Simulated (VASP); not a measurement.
Set up this calculation in VASP 6.6.1, as the native input.

```yaml
Task: relaxation of cell and atoms
Functional: PBE
Potentials_or_basis: VASP PAW PBE potentials, release 64 (Al_GW, O_GW)
Cutoff: 680 eV
k_mesh: 7 × 7 × 7
Occupations: fermi-dirac, width 0.05 eV
Spin: no spin polarisation
Further_INCAR_settings: ALGO = Normal; EDIFF = 1e-06; IBRION = 2; EDIFFG = -0.005; NSW = 60; ISIF = 3
```

The structure of Al2O3 lies in POSCAR:

```
Al2O3
1.0
    2.3988000139      1.3849478338      4.4627087000
   -2.3988000139      1.3849478338      4.4627087000
    0.0000000000     -2.7698956675      4.4627087000
Al O
4 6
Direct
    0.6931981500      0.6931981500      0.6931981500
    0.3068018500      0.3068018500      0.3068018500
    0.5000000000      0.5000000000      0.5000000000
    0.0000000000      0.0000000000      0.0000000000
    0.1079725200      0.3960377100      0.7203614700
    0.2796385300      0.8920274800      0.6039622900
    0.6039622900      0.2796385300      0.8920274800
    0.3960377100      0.7203614700      0.1079725200
    0.7203614700      0.1079725200      0.3960377100
    0.8920274800      0.6039622900      0.2796385300
```

Measurements of this composition are mostly on another form, of space group No. 167.

These files were run (other wordings do the same):

INCAR

```
  PREC = Accurate
  ENCUT = 680
  EDIFF = 1E-6
  ISMEAR = -1
  SIGMA = 0.05
  LREAL = F
  LASPH = T
  NELM = 80
  ALGO = Normal
  ISIF = 3
  LWAVE = F
  LCHARG = F
  GGA = PE
  IBRION = 2
  NSW = 60
  EDIFFG = -0.005
```

KPOINTS

```
regular mesh
0
Gamma
  7 7 7
```

Potentials or basis: VASP PAW PBE potentials, release 64 (Al_GW, O_GW).

Launch:

```console
$ cat potpaw_PBE.64/Al_GW/POTCAR potpaw_PBE.64/O_GW/POTCAR > POTCAR
$ mpirun -np 1 vasp_std > vasp.out
```

It gave:

The relaxed volume is 9.17 Å³/atom. The relaxed cell is a = 5.311 Å, b = 5.311 Å, c = 5.311 Å, α = 54.26°, β = 54.26°, γ = 54.26°. The space group after relaxing (to 0.05 Å) is R-3 (No. 148), the energy gained by relaxing is 6.0 meV/atom and the ionic steps are 12. The pressure after relaxing is 0.0 GPa. The largest force after relaxing is 0.004 eV/Å and the band gap on the k mesh is 5.71 eV, indirect (least direct gap 5.73 eV).

Caveat: an odd mesh through Γ misses points on the zone boundary, where band edges often lie.

It took 15 min on 1 thread of Intel(R) Xeon(R) 6975P-C (Granite Rapids), with other jobs on the host, peak memory 0.47 GiB.
